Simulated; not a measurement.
ScCl: energy from the work of forces and stress

```
Sc Cl
1.0
     1.73650    1.00257    8.90333
    -1.73650    1.00257    8.90333
     0.00000   -2.00514    8.90333
Sc Cl
2 2
Direct
  0.21370 0.21370 0.21370
  0.78630 0.78630 0.78630
  0.39140 0.39140 0.39140
  0.60860 0.60860 0.60860
```

These are results of DFT PBE, scalar-relativistic, plane waves, PAW, not measurements.

Cutoff 420 eV; k points 15×15×15 on the computed 4-atom cell (Γ-centred); Gaussian smearing, width 0.10 eV; no spin polarisation.

At the start the stress (GPa, compression positive, xx yy zz yz xz xy) is 1.12 1.12 0.90 0.00 0.00 0.00 and the forces (eV/Å) are Sc1 (0.00, 0.00, 0.27); Sc2 (0.00, 0.00, -0.27); Cl3 (0.00, 0.00, 0.20); Cl4 (0.00, 0.00, -0.20). Each variant moves atoms by u and then strains the cell by ε, so an atom ends at (r + u)(1 + ε); shears are tensor components, each standing twice in ε. The starting volume is 93.00 Å³.

Variant 1: strain (xx yy zz yz xz xy, %) -0.88 -0.88 -3.88 0.00 0.00 0.00, moves (Å) Sc1 (0.000, 0.000, 0.046); Sc2 (0.000, 0.000, -0.046); Cl3 (0.000, 0.000, -0.072); Cl4 (0.000, 0.000, 0.072). There the stress is 3.38 3.38 4.09 0.00 0.00 0.00 GPa and the forces (eV/Å) are Sc1 (0.00, 0.00, 0.01); Sc2 (0.00, 0.00, -0.01); Cl3 (0.00, 0.00, 0.00); Cl4 (0.00, 0.00, 0.00).

Variant 2: strain (xx yy zz yz xz xy, %) -2.80 -2.80 6.20 0.00 0.00 0.00, moves (Å) Sc1 (0.000, 0.000, -0.084); Sc2 (0.000, 0.000, 0.084); Cl3 (0.000, 0.000, -0.011); Cl4 (0.000, 0.000, 0.011). There the stress is 1.85 1.85 -4.85 0.00 0.00 0.00 GPa and the forces (eV/Å) are Sc1 (0.00, 0.00, 1.41); Sc2 (0.00, 0.00, -1.41); Cl3 (0.00, 0.00, 1.13); Cl4 (0.00, 0.00, -1.13).

Variant 3: strain (xx yy zz yz xz xy, %) -2.43 -2.43 -3.93 0.00 0.00 0.00, moves (Å) Sc1 (0.000, 0.000, 0.068); Sc2 (0.000, 0.000, -0.068); Cl3 (0.000, 0.000, -0.201); Cl4 (0.000, 0.000, 0.201). There the stress is 3.74 3.74 1.97 0.00 0.00 0.00 GPa and the forces (eV/Å) are Sc1 (0.00, 0.00, 0.29); Sc2 (0.00, 0.00, -0.29); Cl3 (0.00, 0.00, 0.74); Cl4 (0.00, 0.00, -0.74).

Task: Estimate each change of free energy from forces and stresses by the trapezoid rule along the path (r + tu)(1 + tε), t from 0 to 1, and compare with the computed change.

Result: The derivative of the energy along the path is −F·u(1 + tε) for the atoms and −V σ(1 + tε)⁻¹ : ε for the cell, with F, σ and V taken at t (σ positive in compression; 1 eV/Å³ = 160.2 GPa). Averaging t = 0 and t = 1 gives, in meV per atom:
| variant | work on atoms | work on cell | sum | computed |
| --- | --- | --- | --- | --- |
| 1 | 0.6 | 19.4 | 20.0 | 19.2 |
| 2 | 41.1 | 28.8 | 69.9 | 64.6 |
| 3 | 36.3 | 24.2 | 60.5 | 54.6 |

The rule is exact for a quadratic energy surface and overshoots a term ct³ by c/2, so the difference between the last two columns measures the net anharmonic part along the path (terms of opposite sign can cancel, and the finite basis adds a little): 4 to 11 % here.

Each cell of ScCl holds layers, and where no dispersion correction was added their binding is poorly described. Spin polarisation was left out, and a magnetic state may lie lower.

Time and hardware: 4 timed runs behind this (PBE single point; inputs of 4 atoms) needed 53 to 98 s of wall time each, on one thread (processor not recorded). Launch command: `dft run input.yaml --threads 1 --pin off --max-ram 1331MiB --backend cpu --events-out ev --progress --plain --runs-dir out`. The program was a development build.
